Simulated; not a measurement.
Starting structure of a cell relaxation (symmetry kept):

```xyz
4
Lattice="3.3910 0.0000 0.0000 -1.6955 2.9367 0.0000 0.0000 0.0000 9.3008" Properties=species:S:1:pos:R:3 pbc="T T T"
Ta    1.6955    0.9789    4.6504
In    0.0000    1.9578    0.0000
Se    0.0000    1.9578    6.3339
Se    0.0000    1.9578    2.9670
```

Method: DFT PBEsol, scalar-relativistic, plane waves, PAW.

Plane waves to 420 eV, a k mesh through Γ of 15×15×6 on the computed 4-atom cell and Gaussian smearing (0.10 eV); no spin polarisation.

Problem. What does it relax to?

Solution. The volume decreases by 0.18 Å³/atom to 22.97 Å³/atom, and the energy falls by 0.9 meV/atom. Final structure:
```
Ta In Se
1.0
     3.38422    0.00000    0.00000
    -1.69211    2.93082    0.00000
     0.00000    0.00000    9.26392
Ta In Se
1 1 2
Direct
  0.66667 0.33333 0.50000
  0.33333 0.66667 0.00000
  0.33333 0.66667 0.68041
  0.33333 0.66667 0.31959
```

Spin–orbit coupling is left out, which can shift energies with elements as heavy as these.

Cost: 1 run of about 2.6 core-minutes, on Arm Neoverse V2 (shared hosts).